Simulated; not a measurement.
## TlI under changes of volume

One of the cells (36.991 Å³/atom); the others are scaled copies at fixed shape and fractional positions:

```
Tl I
1.0
     4.19800    0.00000    0.00000
     0.00000    4.19800    0.00000
     0.00000    0.00000    4.19800
Tl I
1 1
Direct
  0.00000 0.00000 0.00000
  0.50000 0.50000 0.50000
```

* Program: an electronic-structure code
* Functional: PBEsol
* Potentials or basis: all-electron LAPW, scalar-relativistic
* Cutoff: 139 eV (chosen from the basis error)
* Basis error allowed: 0.0005 eV/atom
* k mesh: 6 × 6 × 6
* Occupations: fermi-dirac, width 0.05 eV
* Spin: no spin polarisation

```tsv
volume (Å³/atom)	energy over the lowest point (meV/atom)	pressure (GPa)	gap on the mesh (eV)
34.772	?	?	?
35.511	0.00	-0.1	1.37
36.251	1.32	-0.5	1.45
36.991	4.56	-0.9	1.52
37.731	9.47	-1.2	1.59
38.471	15.86	-1.5	1.65
39.211	23.53	-1.8	1.71
```

What does the run at 34.772 Å³/atom give?

Energy over the lowest point 0.87 meV/atom; pressure 0.4 GPa; gap on the mesh 1.28 eV.

Worked out: A Birch-Murnaghan fit of order 3 (a polynomial in V^(-2/3)) to the other rows has its minimum at 35.42 Å³/atom, just outside them, with B0 = V·E''(V) = 23 GPa and B' = 5.3. It gives 0.86 meV/atom at 34.772 Å³/atom, against the run's 0.87, and -dE/dV = 0.4 GPa, against 0.4. A straight line through the other rows of the gap, of slope 3.42 eV per unit of ln V, extrapolates to 1.30 eV, against the run's 1.28.

Energies are extrapolated to zero smearing.

Caveats: spin-orbit coupling is left out, which as a rule narrows the gap of such compounds by several tenths of an eV.

A mesh can miss the band edges.

Cost: 7 timed runs behind this (PBEsol single point; inputs of 2 atoms) took 7.2 to 10 s of wall time each (median 8.7 s), on one thread of AMD EPYC 7R43 (Zen 3). Launch command: `dft run input.yaml --threads 1 --pin off --max-ram 3072MiB --backend cpu --events-out ev --progress --plain --runs-dir out`. The hosts were shared with other jobs. The program was a development build.
